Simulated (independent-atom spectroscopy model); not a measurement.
## Ni₃Sn₂: electron backscattering and penetration

Material: Ni₃Sn₂, density 9.234 g/cm³ (from a DFT-relaxed cell). Simulated by single-scattering Monte Carlo in a thick homogeneous target (6000 tracks per energy, so values carry statistical noise): Dirac partial-wave elastic cross sections of free atoms and continuous slowing down by the Joy-Luo formula, without straggling or secondary electrons. Tracks are followed down to 3 % of the beam energy or 100 eV, whichever is larger.

Beam tilt 30° from the normal.

```
beam (keV)  backscatter coefficient  mean exit energy / beam energy  depth holding 99 % of tracks (nm)  median deposition depth (nm)  radius holding 90 % of exits (nm)
         2                     0.39                            0.70                                 29                           8.0                                 15
        10                     0.39                            0.73                                310                            93                                180
        15                     0.40                            0.74                                620                           180                                340
```

Run: 0.67 s of CPU time on 1 thread of Intel(R) Xeon(R) Processor @ 2.60GHz (shared host), peak memory 0.87 GiB.
